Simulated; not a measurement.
The following input was run with an electronic-structure code.

```yaml
crystal:
  lattice:
    - [8.48624822, -3.11950966, 0.0]
    - [8.48624822, 3.11950966, 0.0]
    - [0.0, 0.0, 6.24619064]
  atoms:
    - { symbol: Co, position: [0.42016542, 0.42016542, 0.0] }
    - { symbol: Co, position: [0.92016542, 0.92016542, 0.5] }
    - { symbol: Co, position: [0.57983458, 0.57983458, 0.0] }
    - { symbol: Co, position: [0.07983458, 0.07983458, 0.5] }
    - { symbol: Sn, position: [0.83693444, 0.16306556, 0.16257766] }
    - { symbol: Sn, position: [0.33693444, 0.66306556, 0.33742234] }
    - { symbol: Sn, position: [0.66306556, 0.33693444, 0.66257766] }
    - { symbol: Sn, position: [0.16306556, 0.83693444, 0.83742234] }
    - { symbol: Sn, position: [0.02329107, 0.64685299, 0.1909067] }
    - { symbol: Sn, position: [0.52329107, 0.14685299, 0.3090933] }
    - { symbol: Sn, position: [0.14685299, 0.52329107, 0.6909067] }
    - { symbol: Sn, position: [0.64685299, 0.02329107, 0.8090933] }
    - { symbol: Sn, position: [0.35314701, 0.97670893, 0.1909067] }
    - { symbol: Sn, position: [0.85314701, 0.47670893, 0.3090933] }
    - { symbol: Sn, position: [0.47670893, 0.85314701, 0.6909067] }
    - { symbol: Sn, position: [0.97670893, 0.35314701, 0.8090933] }
basis:
  ecutwfc: 420
kpoints:
  mp_grid: { grid: [6, 6, 6] }
hamiltonian:
  xc: pbe
scf:
  occupations: { method: gaussian, width: 0.1 }
output:
  forces: true
  stress: true
  eigenvalues: true
  populations: true
```

Command:
```bash
dft run input.yaml --threads 4 --pin off --max-ram 10240MiB --backend cpu --events-out ev --progress --plain --runs-dir out
```

Theory: DFT PBE, scalar-relativistic, plane waves, PAW.

Part of what the program printed, abridged:

```
Pseudopotentials: kind: paw
Pseudopotential: Co, paw, valence charge 17, recommended cutoff 420 eV (normal)
Pseudopotential: Sn, paw, valence charge 14, recommended cutoff 420 eV (normal)
Functional definition: PBE
Crystal: 16 atoms, lattice volume = 330.710 Å³
Basis set: ecut = 420 eV, 6495 PW (Γ), exchange–correlation on 128×128×90 points (8 copies of the dense FFT grid, shifted against one another)
Bands: 142, of which v1, the nominal top of the filled ones, is band 118 counted from 1 (117 counted from 0)
Symmetry: 8 space group operations
Space group: Cmce (ITA 64), of the structure as read, at distance tolerance 6.9e-5 Å
k-points: 52 of 216
Initial density: superposition of atomic densities (neutral atoms: chi_scale 0, normalization atom), corrected by the library's trained network
Initial wavefunctions: pseudopotential atomic-orbital guess
Functional: x = pbe(κ = 0.804, μ = 0.21951497), c = pbe(β = 0.06672455)
SCF iter   1: F=—  HF=-92795.709418 eV  |F-HF|=—  |Δ(HF+E_count)|=         —  Δρ=6.45e-3  dr2=8.61e-2  ethr=1.77e-3  ⟨swp⟩=5.9  Hψ=28847  notcnv=0  defer=203
SCF iter   2: F=—  HF=-92795.703467 eV  |F-HF|=—  |Δ(HF+E_count)|=   5.95e-3  Δρ=2.98e-3  dr2=2.31e-2  ethr=3.65e-5  ⟨swp⟩=1.1  Hψ=8533  notcnv=0  defer=238
SCF iter   3: F=—  HF=-92795.702129 eV  |F-HF|=—  |Δ(HF+E_count)|=   1.34e-3  Δρ=4.72e-4  dr2=9.56e-4  ethr=9.78e-6  ⟨swp⟩=2.0  Hψ=7234  notcnv=0  defer=238
SCF iter   4: F=—  HF=-92795.702187 eV  |F-HF|=—  |Δ(HF+E_count)|=   5.82e-5  Δρ=1.89e-4  dr2=1.15e-4  ethr=4.05e-7  ⟨swp⟩=2.1  Hψ=11040  notcnv=0  defer=238
SCF iter   5: F=—  HF=-92795.702197 eV  |F-HF|=—  |Δ(HF+E_count)|=   9.36e-6  Δρ=6.27e-5  dr2=1.19e-5  ethr=4.86e-8  ⟨swp⟩=2.7  Hψ=12023  notcnv=0  defer=238
SCF iter   6: F=—  HF=-92795.702040 eV  |F-HF|=—  |Δ(HF+E_count)|=   1.56e-4  Δρ=1.97e-5  dr2=2.75e-6  ethr=5.05e-9  ⟨swp⟩=2.2  Hψ=9299  notcnv=0  defer=238
SCF iter   7: F=—  HF=-92795.702040 eV  |F-HF|=—  |Δ(HF+E_count)|=   1.01e-7  Δρ=6.68e-6  dr2=4.11e-7  ethr=1.17e-9  ⟨swp⟩=2.0  Hψ=8735  notcnv=0  defer=238
SCF iter   8: F=—  HF=-92795.702040 eV  |F-HF|=—  |Δ(HF+E_count)|=   3.27e-8  Δρ=5.52e-6  dr2=2.38e-7  ethr=4.24e-11  ⟨swp⟩=10.5  Hψ=33827  notcnv=0
SCF iter   9: F=-92795.702040 eV  HF=-92795.702040 eV  |F-HF|=1.37e-8  |Δ(HF+E_count)|=   1.57e-8  Δρ=2.31e-6  dr2=1.78e-8  ethr=4.24e-11  ⟨swp⟩=3.0  Hψ=22140  notcnv=0
SCF 1 converged in 9 iterations: F = -92795.702040 eV  dr2 = 1.78e-8
SCF converged after 9 iterations
Free energy (F): -92795.702040 eV
Harris-Foulkes:  -92795.702040 eV  (|F-HF|=1.37e-8)
Internal energy: -92795.669186 eV  (E = F + TS)
E sigma→0 (E₀):  -92795.685613 eV
Entropy (-TS):   -0.032854 eV (-2.053 meV/atom)
Fermi energy:    13.357434 eV
--- Per-component energies (eV) ---
  E_band       = -1852.308510
  E_kinetic    = 4076.693325
  E_local      = -26222.192595  (includes V_loc(G=0)·N_el)
  E_nonlocal   = 1453.588746
  E_hartree    = 13543.840290
  E_xc         = -5228.926792
  E_vxc        = -1978.284655  (∫ρ·V_xc dr)
  E_paw        = -55727.265264  (= ΣΔE_a)
  E_vpaw       = -6269.785243  (= ΣTr[D̂ρ^β])
  E_aug_tail   = 0.000295  (compensation charges beyond the density's cutoff)
  E_ewald      = -24691.407189
  E_smearing   = -0.032854  (= −TS)
--- Forces (eV/Å), atoms counted from 1 ---
  atom   1  Co     0.03813837     0.00000000     0.00000000
  atom   2  Co     0.03813837     0.00000000     0.00000000
  atom   3  Co    -0.03813837     0.00000000     0.00000000
  atom   4  Co    -0.03813837     0.00000000     0.00000000
  atom   5  Sn     0.00000000    -0.03337347    -0.02861856
  atom   6  Sn     0.00000000    -0.03337347     0.02861856
  atom   7  Sn     0.00000000     0.03337347    -0.02861856
  atom   8  Sn     0.00000000     0.03337347     0.02861856
  atom   9  Sn    -0.07602789     0.05391617    -0.13186879
  atom  10  Sn    -0.07602789     0.05391617     0.13186879
  atom  11  Sn    -0.07602789    -0.05391617    -0.13186879
  atom  12  Sn    -0.07602789    -0.05391617     0.13186879
  atom  13  Sn     0.07602789     0.05391617    -0.13186879
  atom  14  Sn     0.07602789     0.05391617     0.13186879
  atom  15  Sn     0.07602789    -0.05391617    -0.13186879
  atom  16  Sn     0.07602789    -0.05391617     0.13186879
--- Stress (GPa, compression-positive) ---
        2.543277       0.000000       0.000000
        0.000000       2.683684       0.000000
        0.000000       0.000000       2.725224
  P = ⅓ Tr σ = 2.6507 GPa (26.507 kbar)
--- Band table (eV; the first three rows and the last of 52) ---
  k-point 0: bands = ["-81.0425", "-81.0425", "-81.0395", "-81.0394", "-44.3781", "-44.3780", "-44.3706", "-44.3704", "-44.3671", "-44.3671", "-44.3646", "-44.3644", "-44.3611", "-44.3611", "-44.3422", "-44.3422", "-8.1998", "-8.1914", "-8.1804", "-8.1797", "-8.1673", "-8.1572", "-8.1457", "-8.1189", "-8.1185", "-8.1169", "-8.1119", "-8.1101", "-8.1030", "-8.0960", "-8.0910", "-8.0867", "-8.0789", "-8.0680", "-8.0668", "-8.0561", "-8.0334", "-8.0331", "-8.0305", "-8.0291", "-8.0291", "-8.0284", "-8.0153", "-7.9992", "-7.9966", "-7.9907", "-7.9869", "-7.9868", "-7.9822", "-7.9812", "-7.9718", "-7.9706", "-7.9576", "-7.9565", "-7.9532", "-7.9488", "-7.9454", "-7.9365", "-7.9365", "-7.9329", "- ...
  k-point 1: bands = ["-81.0425", "-81.0425", "-81.0394", "-81.0394", "-44.3781", "-44.3780", "-44.3706", "-44.3704", "-44.3671", "-44.3671", "-44.3645", "-44.3644", "-44.3611", "-44.3611", "-44.3422", "-44.3422", "-8.1962", "-8.1938", "-8.1820", "-8.1784", "-8.1690", "-8.1631", "-8.1421", "-8.1241", "-8.1187", "-8.1167", "-8.1155", "-8.1072", "-8.1047", "-8.0943", "-8.0908", "-8.0880", "-8.0739", "-8.0580", "-8.0573", "-8.0446", "-8.0416", "-8.0307", "-8.0301", "-8.0293", "-8.0281", "-8.0208", "-8.0167", "-8.0072", "-8.0033", "-7.9895", "-7.9874", "-7.9847", "-7.9819", "-7.9816", "-7.9787", "-7.9606", "-7.9594", "-7.9544", "-7.9544", "-7.9513", "-7.9473", "-7.9370", "-7.9345", "-7.9341", "- ...
  k-point 2: bands = ["-81.0425", "-81.0425", "-81.0394", "-81.0394", "-44.3781", "-44.3780", "-44.3705", "-44.3705", "-44.3671", "-44.3671", "-44.3645", "-44.3644", "-44.3611", "-44.3611", "-44.3422", "-44.3422", "-8.1966", "-8.1886", "-8.1884", "-8.1739", "-8.1738", "-8.1683", "-8.1416", "-8.1335", "-8.1166", "-8.1147", "-8.1074", "-8.1042", "-8.1033", "-8.0933", "-8.0868", "-8.0823", "-8.0647", "-8.0615", "-8.0591", "-8.0498", "-8.0405", "-8.0352", "-8.0348", "-8.0267", "-8.0184", "-8.0184", "-8.0136", "-8.0034", "-7.9986", "-7.9972", "-7.9883", "-7.9842", "-7.9816", "-7.9730", "-7.9691", "-7.9679", "-7.9615", "-7.9542", "-7.9478", "-7.9478", "-7.9408", "-7.9362", "-7.9357", "-7.9302", "- ...
  k-point 51: bands = ["-81.0425", "-81.0425", "-81.0395", "-81.0395", "-44.3781", "-44.3781", "-44.3705", "-44.3705", "-44.3671", "-44.3671", "-44.3645", "-44.3645", "-44.3611", "-44.3611", "-44.3422", "-44.3422", "-8.1945", "-8.1945", "-8.1937", "-8.1937", "-8.1474", "-8.1474", "-8.1303", "-8.1303", "-8.1286", "-8.1286", "-8.0960", "-8.0960", "-8.0921", "-8.0921", "-8.0849", "-8.0849", "-8.0838", "-8.0838", "-8.0468", "-8.0468", "-8.0443", "-8.0443", "-8.0394", "-8.0394", "-8.0079", "-8.0079", "-8.0078", "-8.0078", "-7.9948", "-7.9948", "-7.9815", "-7.9815", "-7.9758", "-7.9758", "-7.9656", "-7.9656", "-7.9620", "-7.9620", "-7.9468", "-7.9468", "-7.9394", "-7.9394", "-7.9306", "-7.9306", " ...
--- Löwdin populations: 16 sites ---
  site symbol q [e]
     0     Co     16.6706
     1     Co     16.6706
     2     Co     16.6706
     3     Co     16.6706
     4     Sn     14.0511
     5     Sn     14.0511
     6     Sn     14.0511
     7     Sn     14.0511
     8     Sn     14.0070
     9     Sn     14.0070
    10     Sn     14.0070
    11     Sn     14.0070
    12     Sn     14.0070
    13     Sn     14.0070
    14     Sn     14.0070
    15     Sn     14.0070
  spilling = 0.004480 (of n_electrons = 236.000000)
```

The calculation finished and met its thresholds.

The run took 69 s on 4 threads of Intel(R) Xeon(R) Processor @ 2.70GHz, on a shared host, peak memory 2.3 GiB.

Spin polarisation was left out, and a magnetic state may lie lower.